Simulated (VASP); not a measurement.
# Li2Se (Fm-3m) in VASP: further runs, part 2 of 2

VASP 6.6.1. Earlier steps stand in the parts before.

## Step 4: Single point, PBE

INCAR reads:

```
PREC = Accurate
ENCUT = 520
EDIFF = 1E-6
ISMEAR = 0
SIGMA = 0.018000000000000002
LREAL = F
LASPH = T
NELM = 80
ALGO = Normal
ISIF = 2
LWAVE = F
LCHARG = F
GGA = PE
```

KPOINTS reads:

```
Automatic mesh
0
Gamma
  8 8 8
```

POSCAR reads:

```
Li2Se
1.0
    0.0000000000      3.0025000000      3.0025000000
    3.0025000000      0.0000000000      3.0025000000
    3.0025000000      3.0025000000      0.0000000000
Se Li
1 2
Direct
    0.0000000000      0.0000000000      0.0000000000
    0.7500000000      0.7500000000      0.7500000000
    0.2500000000      0.2500000000      0.2500000000
```

Potentials or basis: VASP PAW PBE potentials, release 64 (Se, Li_sv).

The run is started by

```console
> cat potpaw_PBE.64/Se/POTCAR potpaw_PBE.64/Li_sv/POTCAR > POTCAR
> mpirun -np 1 vasp_std > vasp.out
```

OUTCAR:

```text
PREC = Accurate
   ENCUT = 520
   EDIFF = 1E-6
   ISMEAR = 0
   LREAL = F
   LASPH = T
   NELM = 80
   ISIF = 2
   GGA = PE

 ion  position               nearest neighbor table
   1  0.000  0.000  0.000-   2 2.60   3 2.60   2 2.60   2 2.60   2 2.60   3 2.60   3 2.60   3 2.60

   2  0.750  0.750  0.750-   1 2.60   1 2.60   1 2.60   1 2.60
   3  0.250  0.250  0.250-   1 2.60   1 2.60   1 2.60   1 2.60

  LATTYP: Found a face centered cubic cell.
 ALAT       =     6.0050000000

  Lattice vectors:

 A1 = (   0.0000000000,   3.0025000000,   3.0025000000)
 A2 = (   3.0025000000,   0.0000000000,   3.0025000000)
 A3 = (   3.0025000000,   3.0025000000,   0.0000000000)

Analysis of symmetry for initial positions (statically):
=====================================================================
 Subroutine PRICEL returns:
 Original cell was already a primitive cell.

 Routine SETGRP: Setting up the symmetry group for a
 face centered cubic supercell.

 Subroutine GETGRP returns: Found 48 space group operations
 (whereof 48 operations were pure point group operations)
 out of a pool of 48 trial point group operations.

The static configuration has the point symmetry O_h .

Analysis of symmetry for dynamics (positions and initial velocities):
=====================================================================
 Subroutine PRICEL returns:
 Original cell was already a primitive cell.

 Routine SETGRP: Setting up the symmetry group for a
 face centered cubic supercell.

 Subroutine GETGRP returns: Found 48 space group operations
 (whereof 48 operations were pure point group operations)
 out of a pool of 48 trial point group operations.

The dynamic configuration has the point symmetry O_h .

 Subroutine INISYM returns: Found 48 space group operations
 (whereof 48 operations are pure point group operations),
 and found     1 'primitive' translations

----------------------------------------------------------------------------------------
[... 123 lines left out ...]
   IVDW    =     0    specifies the selected vdW correction
   LEPSILON=     F    determine dielectric tensor
   LRPA    =     F    only Hartree local field effects (RPA)
 non-spin polarized calculation
 Gauss-broadening in eV      SIGMA  =   0.02
  energy-cutoff  :      520.00
  volume of cell :       54.14
 maximum number of plane-waves:      1475
   NGX = 15   NGY = 15   NGZ = 15

 number of electron      12.0000012 magnetization

 Free energy of the ion-electron system (eV)
  ---------------------------------------------------
  ext. energy  EPLUGINS =         0.00000000
  ---------------------------------------------------
  free energy    TOTEN  =       -11.13301267 eV

  energy without entropy =      -11.13301267  energy(sigma->0) =      -11.13301267

 E-fermi :   1.1945     XC(G=0):  -8.2614

 val. band max:        0.9969958148   @ k =   0.0000   0.0000   0.0000
 cond. band min:       3.9704756829   @ k =   0.5000   0.5000   0.0000
 fundamental gap:      2.9734798680
 Fermi energy:         1.1944556138

 k-point     1 :       0.0000    0.0000    0.0000
  band No.  band energies     occupation
      1     -43.7246      2.00000
      2     -43.7007      2.00000
      3     -10.3903      2.00000
      4       0.9970      2.00000
      5       0.9970      2.00000
      6       0.9970      2.00000
      7       4.3863      0.00000
      8       6.6156      0.00000
      9       6.6156      0.00000
     10       6.6156      0.00000
[... 287 lines left out ...]
 k-point    24 :      -0.3750    0.2500    0.1250
  band No.  band energies     occupation
      1     -43.7122      2.00000
      2     -43.7122      2.00000
      3      -9.9698      2.00000
      4      -1.6087      2.00000
      5      -0.3070      2.00000
      6       0.0692      2.00000
      7       6.4030      0.00000
      8       6.7567      0.00000
      9       8.6377      0.00000
     10       9.3633      0.00000

 [... further k-points ...]

------------------------ aborting loop because EDIFF is reached ----------------------------------------

  FORCE on cell =-STRESS in cart. coord.  units (eV):
  Direction    XX          YY          ZZ          XY          YZ          ZX
  --------------------------------------------------------------------------------------
  -------------------------------------------------------------------------------------
  Total        0.0018773      0.0018773      0.0018773     -0.0000000     -0.0000000      0.0000000
  in kB        0.0555611      0.0555611      0.0555611     -0.0000000     -0.0000000      0.0000000
  external PRESSURE =       0.0555611 kB  Pullay stress =       0.0000000 kB

 VOLUME and BASIS-vectors are now :
 -----------------------------------------------------------------------------
  energy-cutoff  :      520.00
  volume of cell :       54.14
      direct lattice vectors                 reciprocal lattice vectors
     0.000000000  3.002500000  3.002500000    -0.166527893  0.166527893  0.166527893
     3.002500000  0.000000000  3.002500000     0.166527893 -0.166527893  0.166527893
     3.002500000  3.002500000  0.000000000     0.166527893  0.166527893 -0.166527893

 POSITION                                       TOTAL-FORCE (eV/Angst)
 -----------------------------------------------------------------------------------
      0.00000      0.00000      0.00000         0.000000      0.000000      0.000000
      4.50375      4.50375      4.50375        -0.000000     -0.000000     -0.000000
      1.50125      1.50125      1.50125         0.000000      0.000000     -0.000000
 -----------------------------------------------------------------------------------
    total drift:                                0.000000     -0.000000      0.000000

  FREE ENERGIE OF THE ION-ELECTRON SYSTEM (eV)
  ---------------------------------------------------
  free  energy   TOTEN  =       -11.1330126660 eV

  energy  without entropy=      -11.1330126660  energy(sigma->0) =      -11.13301267
```

OSZICAR:

```text
N       E                     dE             d eps       ncg     rms          rms(c)
DAV:   1     0.370450902969E+02    0.37045E+02   -0.56468E+03   580   0.118E+03
DAV:   2    -0.501988752370E+01   -0.42065E+02   -0.40285E+02   726   0.190E+02
DAV:   3    -0.111544712135E+02   -0.61346E+01   -0.61185E+01  1058   0.532E+01
DAV:   4    -0.113111140434E+02   -0.15664E+00   -0.15657E+00   794   0.113E+01
DAV:   5    -0.113152696754E+02   -0.41556E-02   -0.41554E-02   936   0.145E+00    0.274E+00
DAV:   6    -0.111381146212E+02    0.17716E+00   -0.32026E-01   632   0.250E+00    0.171E+00
DAV:   7    -0.111247298205E+02    0.13385E-01   -0.15611E-01   800   0.191E+00    0.728E-01
DAV:   8    -0.111325508260E+02   -0.78210E-02   -0.20653E-02   746   0.100E+00    0.197E-01
DAV:   9    -0.111326751279E+02   -0.12430E-03   -0.12915E-03   834   0.211E-01    0.971E-02
DAV:  10    -0.111330024646E+02   -0.32734E-03   -0.60167E-04   632   0.154E-01    0.379E-02
DAV:  11    -0.111330074942E+02   -0.50297E-05   -0.32194E-05   778   0.408E-02    0.643E-03
DAV:  12    -0.111330129195E+02   -0.54253E-05   -0.80899E-06   642   0.198E-02    0.203E-03
DAV:  13    -0.111330126660E+02    0.25350E-06   -0.10926E-07   588   0.346E-03
   1 F= -.11133013E+02 E0= -.11133013E+02  d E =-.324332E-56
```

It took 7 s on 1 thread of Intel Xeon 6975P-C (Granite Rapids), shared host; peak memory 0.15 GiB.

What came out:

- Free energy: -11.1330 eV
- Band gap on the k mesh: 2.97 eV, indirect (least direct gap 3.39 eV)

Caveat: the cutoff is under 1.25 times the usual one of these potentials, so pressure, stress and relaxed cells hold a basis-set (Pulay) error. A k mesh can miss the band edges.

## Step 5: Overview

| task | level | cell | cutoff (eV) | smearing | gap on the mesh (eV) |
| --- | --- | --- | --- | --- | --- |
| relaxation of cell and atoms | PBEsol+D3(BJ) | relaxed | 600 | fermi-dirac 0.05 eV | 2.74 |
| single point | PBE | as given | 520 | gaussian 0.026 eV | 2.97 |
| single point | PBE | as given | 520 | gaussian 0.018 eV | 2.97 |

Alike in all rows: potentials or basis VASP PAW PBE potentials, release 64 (Se, Li_sv); no spin polarisation; k mesh 8 × 8 × 8.

Caveats: the cutoff is under 1.25 times the usual one of these potentials, so pressure, stress and relaxed cells hold a basis-set (Pulay) error; the PAW data sets were made with another functional, which shifts forces and pressure a little (some runs).

Total energies depend on the potentials used, so only differences within one code and one set of settings carry meaning.
